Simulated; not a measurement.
Crystal: MnPd.

```
CELL_PARAMETERS angstrom
2.87700 0.00000 0.00000
0.00000 2.87700 0.00000
0.00000 0.00000 3.58500
ATOMIC_POSITIONS crystal
Pd 0.50000 0.50000 0.50000
Mn 0.00000 0.00000 0.00000
```

| Property | Result |
| --- | --- |
| Program | unnamed code |
| Task | relaxation of cell and atoms |
| Functional | HSE06 |
| Potentials or basis | built-in PAW |
| Cutoff | 420 eV (not typed: the program's choice for these potentials) |
| k mesh | 5 × 5 × 4 |
| Occupations | fermi-dirac, width 0.05 eV |
| Spin | collinear spin, ferromagnetic start |
| Starting moments | [0.0, 4.0] μB |

At the start: volume 14.84 Å³/atom.

Task: Where does the relaxation end?

Result: It ends after 8 steps and the volume is 15.57 Å³/atom (+5.0 %); space group P4/mmm (No. 123, to 0.05 Å); moment 4.77 μB per cell.

The path:
```
step  energy change (eV)  largest force (eV/Å)  volume (Å³)
   1              0.0000                0.0000        29.67
   2             -0.0964                0.0000        31.66
   3             -0.1041                0.0000        31.41
   4             -0.1054                0.0000        31.17
   5             -0.1054                0.0000        31.16
   6             -0.1073                0.0000        31.16
   7             -0.1073                0.0000        31.14
   8             -0.1073                0.0000        31.14
```

Final structure:
```cif
data_structure
_symmetry_space_group_name_H-M 'P 1'
_symmetry_Int_Tables_number 1
_cell_length_a 3.0332
_cell_length_b 3.0332
_cell_length_c 3.3850
_cell_angle_alpha 90.000
_cell_angle_beta 90.000
_cell_angle_gamma 90.000
_cell_volume 31.14
loop_
_atom_site_label
_atom_site_type_symbol
_atom_site_fract_x
_atom_site_fract_y
_atom_site_fract_z
_atom_site_occupancy
Pd1 Pd 0.50000 0.50000 0.50000 1
Mn1 Mn 0.00000 0.00000 0.00000 1
```

Caveat: the k mesh is coarse (spacing up to 0.44 Å⁻¹), so the values aren't converged, least of all with exact exchange; the magnetic or orbital state may not be the lowest; the plane-wave basis is chosen anew once the cell has moved, so the energies of steps on either side of that aren't comparable; the PAW data sets come from PBE, with cores solved anew for the run's functional, which leaves a small shift of forces and pressure.

Run time: the HSE06 cell relaxation behind this (2 atoms in its input) took 3.5 min on 2 threads of Intel Xeon Platinum 8259CL (Skylake/Cascade Lake), with a peak memory of 0.94 GiB. Command: `dft run input.yaml --threads 2 --pin off --max-ram 5632MiB --backend cpu --events-out ev --progress --plain --runs-dir out`. The host was shared, and the program was a development build.
